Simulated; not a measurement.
RbFe2As2:

```
Rb As Fe
1.0
    -1.81906    1.81906    7.71132
     1.81906   -1.81906    7.71132
     1.81906    1.81906   -7.71132
Rb As Fe
1 2 2
Direct
  0.00000 0.00000 0.00000
  0.65047 0.65047 0.00000
  0.34953 0.34953 0.00000
  0.25000 0.75000 0.50000
  0.75000 0.25000 0.50000
```

The cell is a database's computed one.

```yaml
Program: an electronic-structure code
Task: relaxation of cell and atoms
Functional: PBE
Potentials_or_basis: built-in PAW
Cutoff: "420 eV (not typed: the program's choice for these potentials)"
k_mesh: 7 × 7 × 7
Occupations: fermi-dirac, width 0.05 eV
Spin: collinear spin, ferromagnetic start
Starting_moments: "[0.0, 0.0, 0.0, 3.0, 3.0] μB"
```

At the start: volume 20.41 Å³/atom.

Problem. How do energy, volume and symmetry change on relaxing?

Solution. It ends after 7 steps and the volume is 20.86 Å³/atom (+2.2 %); space group I4/mmm (No. 139, to 0.05 Å); moment 1.67 μB per cell.

Step by step:
```
step  energy change (eV)  largest force (eV/Å)  volume (Å³)
   1              0.0000                0.5100       102.07
   2             -0.0423                0.3400       104.02
   3             -0.0697                0.1683       104.65
   4             -0.0733                0.0129       104.73
   5             -0.0737                0.0011       104.39
   6             -0.0737                0.0003       104.29
   7             -0.0746                0.0002       104.29
```

Final structure:
```
CELL_PARAMETERS angstrom
-1.86853 1.86853 7.46739
1.86853 -1.86853 7.46739
1.86853 1.86853 -7.46739
ATOMIC_POSITIONS crystal
Rb 0.00000 0.00000 0.00000
As 0.65521 0.65521 0.00000
As 0.34479 0.34479 0.00000
Fe 0.25000 0.75000 0.50000
Fe 0.75000 0.25000 0.50000
```

Caveat: the plane-wave basis is chosen anew once the cell has moved, so the energies of steps on either side of that aren't comparable; only a ferromagnetic start was run, and an antiferromagnetic order may lie lower in energy.

Time and hardware: the PBE cell relaxation behind this (5 atoms in its input) took 31 s (wall time) on 2 threads of AMD EPYC 9R45 (Zen 5), with a peak memory of 0.67 GiB. The command was `dft run input.yaml --threads 2 --pin off --max-ram 5632MiB --backend cpu --events-out ev --progress --plain --runs-dir out`. The host was shared, so the time is rough. The program was a development build.
